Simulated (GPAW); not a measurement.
A calculation with GPAW 26.7.0 of TiBr2 (ASE script, structure typed inline):

run.py

```python
from ase import Atoms
from ase.dft.bandgap import bandgap
from ase.io import write
from ase.units import GPa
from gpaw import GPAW, PW

atoms = Atoms(['Br', 'Br', 'Ti'],
              cell=[[3.629, 0.0, 0.0],
                    [-1.8145, 3.1428061903, 0.0],
                    [0.0, 0.0, 6.492]],
              scaled_positions=[[0.6666666667, 0.3333333333, 0.75],
                                [0.3333333333, 0.6666666667, 0.25],
                                [0.0, 0.0, 0.0]],
              pbc=True)

calc = GPAW(mode=PW(600),
            xc='PBE',
            kpts={'size': (8, 8, 4), 'gamma': True},
            occupations={'name': 'fermi-dirac', 'width': 0.05},
            nbands=25,
            convergence={'density': 1e-05, 'energy': 1e-05},
            maxiter=150,
            txt='gpaw.txt')
atoms.calc = calc
energy = atoms.get_potential_energy()
forces = atoms.get_forces()
stress = atoms.get_stress()
calc.write('gs.gpw')
write('result.traj', atoms)
print(f'Energy: {energy:.6f} eV')
print('Forces (eV/A):')
print(forces.round(4))
print('Stress (GPa):', (stress / GPa).round(3))
print('Fermi level:', round(calc.get_fermi_level(), 4), 'eV')
print(f'Gap: {bandgap(calc)[0]:.4f} eV, direct: {bandgap(calc, direct=True)[0]:.4f} eV')
```

Potentials or basis: GPAW PAW data sets (gpaw-data 1.2.1), pw.

Launch:

```console
$ OMP_NUM_THREADS=1 python run.py
```

Task: Write the same calculation in another form: cli, Cartesian positions.

Result: As run:

TiBr2.xyz

```xyz
3
Lattice="3.6290000000 0.0000000000 0.0000000000 -1.8145000000 3.1428061903 0.0000000000 0.0000000000 0.0000000000 6.4920000000" Properties=species:S:1:pos:R:3 pbc="T T T"
Br     1.8145000002      1.0476020633      4.8690000000
Br    -0.0000000002      2.0952041270      1.6230000000
Ti     0.0000000000      0.0000000000      0.0000000000
```

Potentials or basis: GPAW PAW data sets (gpaw-data 1.2.1), pw.

Launch:

```bash
$ OMP_NUM_THREADS=1 gpaw run TiBr2.xyz -p 'mode=PW(600),xc=PBE,kpts={size:(8,8,4),gamma:True},occupations={name:fermi-dirac,width:0.05},nbands=25,convergence={density:1e-05,energy:1e-05},maxiter=150,txt=gpaw.txt' --properties efs -w gs.gpw
```

Both were run:

|  | ASE script, structure typed inline | cli, Cartesian positions |
| --- | --- | --- |
| Pressure | -0.9 GPa | -0.9 GPa |
| Largest force | 0.078 eV/Å | 0.078 eV/Å |
| Band gap on the k mesh | none (metal or under the smearing width) | none (metal or under the smearing width) |

Keys that steer only the numerical path or the files written may differ.

Caveat: the cell's inner coordinates are idealised or old, which leaves forces on the atoms; this functional lacks dispersion, which binds the layers, so the pressure and a relaxed spacing across them are unreliable; semilocal functionals often make such compounds metallic where correlation or magnetic order opens a gap, which also shifts bond lengths.

Cost: two timed runs behind this (PBE single point; inputs of 3 atoms) took 33 s of wall time each, on one thread of Arm Neoverse V2. The hosts were shared with other jobs, which can slow a run.
